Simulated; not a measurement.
# What moves the field gradients of SiP₂O₇?

Cell of run 1: an entry of the Crystallography Open Database (COD), taken as it stands.

```yaml
crystal:
  lattice:
    - [4.30420, 0.00000, 0.00000]
    - [0.00000, 7.15050, 0.00000]
    - [-1.50298, 0.00000, 6.11675]
  atoms:
    - { symbol: Si, position: [0.50000, 0.50000, 0.50000] }
    - { symbol: Si, position: [0.50000, 0.00000, 0.00000] }
    - { symbol: P, position: [0.88708, 0.61169, 0.18287] }
    - { symbol: P, position: [0.11292, 0.11169, 0.31713] }
    - { symbol: P, position: [0.11292, 0.38831, 0.81713] }
    - { symbol: P, position: [0.88708, 0.88831, 0.68287] }
    - { symbol: O, position: [0.64950, 0.48870, 0.26260] }
    - { symbol: O, position: [0.35050, 0.98870, 0.23740] }
    - { symbol: O, position: [0.35050, 0.51130, 0.73740] }
    - { symbol: O, position: [0.64950, 0.01130, 0.76260] }
    - { symbol: O, position: [0.73590, 0.79300, 0.09110] }
    - { symbol: O, position: [0.26410, 0.29300, 0.40890] }
    - { symbol: O, position: [0.26410, 0.20700, 0.90890] }
    - { symbol: O, position: [0.73590, 0.70700, 0.59110] }
    - { symbol: O, position: [0.19010, 0.64340, 0.36100] }
    - { symbol: O, position: [0.80990, 0.14340, 0.13900] }
    - { symbol: O, position: [0.80990, 0.35660, 0.63900] }
    - { symbol: O, position: [0.19010, 0.85660, 0.86100] }
    - { symbol: O, position: [0.00000, 0.50000, 0.00000] }
    - { symbol: O, position: [0.00000, 0.00000, 0.50000] }
```

Sites (sets of like atoms) are named by element and the number of their first atom in this list.

Relaxed positions (PBE, cell held):

```
CELL_PARAMETERS angstrom
4.30420 0.00000 0.00000
0.00000 7.15050 0.00000
-1.50298 0.00000 6.11675
ATOMIC_POSITIONS crystal
Si 0.50000 0.50000 0.50000
Si 0.50000 0.00000 0.00000
P 0.88652 0.61199 0.18372
P 0.11348 0.11199 0.31628
P 0.11348 0.38801 0.81628
P 0.88652 0.88801 0.68372
O 0.64553 0.48771 0.26007
O 0.35447 0.98771 0.23993
O 0.35447 0.51229 0.73993
O 0.64553 0.01229 0.76007
O 0.73700 0.79458 0.09056
O 0.26300 0.29458 0.40944
O 0.26300 0.20542 0.90944
O 0.73700 0.70542 0.59056
O 0.18988 0.64603 0.36284
O 0.81012 0.14603 0.13716
O 0.81012 0.35397 0.63716
O 0.18988 0.85397 0.86284
O 0.00000 0.50000 0.00000
O 0.00000 0.00000 0.50000
```

All runs are DFT with the program (plane waves and PAW, scalar-relativistic unless spin–orbit coupling is named, Γ-centred meshes, Fermi–Dirac smearing where given) in this cell.

Run 1: PBE, gradients read without the response of the cores, atoms as given; 420 eV, 6×3×4 k-points, smearing 0.02 eV.
Run 2: PBE, gradients read without the response of the cores, atoms relaxed; 420 eV, 6×3×4 k-points, smearing 0.02 eV.
Run 3: r2SCAN, gradients read without the response of the cores, at the relaxed atoms; 500 eV, 6×3×4 k-points, smearing 0.02 eV.

```tsv
run	O7 V_zz (η)	O11 V_zz (η)	O15 V_zz (η)	O19 V_zz (η)
1	12.55 (0.42)	14.03 (0.15)	12.78 (0.33)	17.18 (0.05)
2	?	?	?	?
3	12.66 (0.45)	14.45 (0.14)	12.99 (0.34)	17.74 (0.04)
```

V_zz in 10²¹ V/m²; 4 of the 6 sets of like atoms are followed.

Question: Estimate the row of run 2.

Answer: O7: 12.47 (0.45); O11: 14.24 (0.14); O15: 12.78 (0.34); O19: 17.41 (0.04). It lies nearest to run 3, from whose tensors on these sites it differs by 0.33 at most (largest principal value of the difference, on O19). Taken one at a time, the positions of the atoms (as given or relaxed) move the tensors on these sites by up to 0.45 (largest principal value of the change, on O7), the functional (r2SCAN with its higher cutoff) by 0.33 (O19).

In runs 1, 3 the atoms aren't at the calculated equilibrium (largest force 0.38, 0.52 eV/Å). The cell isn't the equilibrium one in runs 1, 2 (calculated pressure 8, 6 GPa), and the entry's cell may itself be off.

Cost: 3 timed runs behind this (inputs of 20 atoms) took 26 to 59 s of wall time each, on one thread of Intel Xeon 6975P-C (Granite Rapids). Launch command: `dft run input.yaml --threads 1 --pin off --max-ram 3072MiB --backend cpu --events-out ev --progress --plain --runs-dir out`. The hosts were shared, so the times are rough. The program was a development build.
